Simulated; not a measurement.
## Structure relaxation of Nb₄N₃

All numbers below come from DFT PBE, scalar-relativistic, plane waves, PAW. Cutoff 420 eV, Γ-centred k mesh, Gaussian smearing, no spin polarisation in the final step.

The start is a database structure of Nb₄N₃, space group I4/mmm (No. 139).

```
Nb N
1.0
    -2.21461    2.21461    4.35590
     2.21461   -2.21461    4.35590
     2.21461    2.21461   -4.35590
Nb N
4 3
Direct
  0.00000 0.50000 0.50000
  0.74612 0.74612 0.00000
  0.25388 0.25388 0.00000
  0.50000 0.00000 0.50000
  0.25000 0.75000 0.50000
  0.75000 0.25000 0.50000
  0.00000 0.00000 0.00000
```

Steps on the 6×6×6 mesh (7 atoms). 4 of 4 steps are shown, and the free energy counts from the last. Trial steps that were taken back and renewals of the plane-wave basis can be among the rows.

```tsv
step	ΔF (meV/atom)	V (Å³/atom)	P (GPa)	largest force component (eV/Å)
1	3.6	12.21	-5.07	0.016
2	0.9	11.84	3.49	0.061
3	-0.4	11.99	-0.15	0.020
4	0.0	11.99	-0.20	0.020
```

A final relaxation ran on a 12×12×12 mesh. The relaxed crystal, I4/mmm (No. 139):

Space group I4/mmm (No. 139). a = 4.402 Å, b = 4.402 Å, c = 8.658 Å, α = 90.00°, β = 90.00°, γ = 90.00°
```tsv
atom	site	symmetry	x	y	z
Nb	4c	mmm.	0.5000	0.0000	0.0000
Nb	4e	4mm	0.5000	0.5000	0.2459
N	4d	-4m2	0.5000	0.0000	0.2500
N	2a	4/mmm	0.0000	0.0000	0.0000
```

```yaml
Volume_per_atom: 11.99 Å³
Density: 8.19 g/cm³
Energy_over_the_elements: -0.99 eV/atom
Gap_on_the_12×12×12_mesh: 0 eV (a metal)
```

The zero of energy is the elements' standard structures at the same level (N₂ as a molecule); no fitted shifts are applied.

The final run used a 12×12×12 mesh on its 7-atom cell and 0.10 eV smearing. For metals, differences of a few meV/atom aren't resolved.

A structure relaxed within its symmetry needn't be a true minimum.

Cost: 3 runs of about 3.2 core-minutes in all, on Arm Neoverse V1 (shared hosts).